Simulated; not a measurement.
B2Ru:

```
Ru B
1.0
     2.86500    0.00000    0.00000
     0.00000    4.64500    0.00000
     0.00000    0.00000    4.04500
Ru B
2 4
Cartesian
  1.4325 2.3225 0.6100
  0.0000 0.0000 3.4350
  1.4325 3.2097 2.5848
  1.4325 1.4353 2.5848
  0.0000 0.8872 1.4602
  0.0000 3.7578 1.4602
```

| Quantity | Value |
| --- | --- |
| Program | unnamed code |
| Task | relaxation of cell and atoms |
| Functional | PBEsol |
| Potentials or basis | built-in PAW |
| Cutoff | 420 eV (not typed: the program's choice for these potentials) |
| k mesh | 9 × 6 × 7 |
| Occupations | fermi-dirac, width 0.05 eV |
| Spin | no spin polarisation |

At the start: volume 8.97 Å³/atom.

Problem. Where does the relaxation end?

Solution. It ends after 7 steps and the volume is 8.84 Å³/atom (-1.5 %); space group Pmmn (No. 59, to 0.05 Å).

Step by step:
```csv
step,energy change (eV),largest force (eV/Å),volume (Å³)
1,0.0000,0.4867,53.83
2,-0.0269,0.3023,53.04
3,-0.0353,0.0969,52.95
4,-0.0365,0.0469,53.03
5,-0.0366,0.0024,53.03
6,-0.0366,0.0007,53.03
7,-0.0358,0.0005,53.03
```

Final structure:
```yaml
crystal:
  lattice:
    - [2.84989, 0.00000, 0.00000]
    - [0.00000, 4.62316, 0.00000]
    - [0.00000, 0.00000, 4.02502]
  atoms:
    - { symbol: Ru, position: [0.50000, 0.50000, 0.15127] }
    - { symbol: Ru, position: [0.00000, 0.00000, 0.84873] }
    - { symbol: B, position: [0.50000, 0.69594, 0.63737] }
    - { symbol: B, position: [0.50000, 0.30406, 0.63737] }
    - { symbol: B, position: [0.00000, 0.19594, 0.36263] }
    - { symbol: B, position: [0.00000, 0.80406, 0.36263] }
```

Caveat: the plane-wave basis is chosen anew once the cell has moved, so the energies of steps on either side of that aren't comparable; the PAW data sets come from PBE, with cores solved anew for the run's functional, which leaves a small shift of forces and pressure.

Timing: a run of the PBEsol cell relaxation behind this (6 atoms in its input) needed 30 s of wall time on one thread of Intel Xeon at 2.3 GHz, with a peak memory of 0.43 GiB. Command: `dft run input.yaml --threads 1 --pin off --max-ram 3584MiB --backend cpu --events-out ev --progress --plain --runs-dir out`. The host was shared with other jobs. The program was a development build.
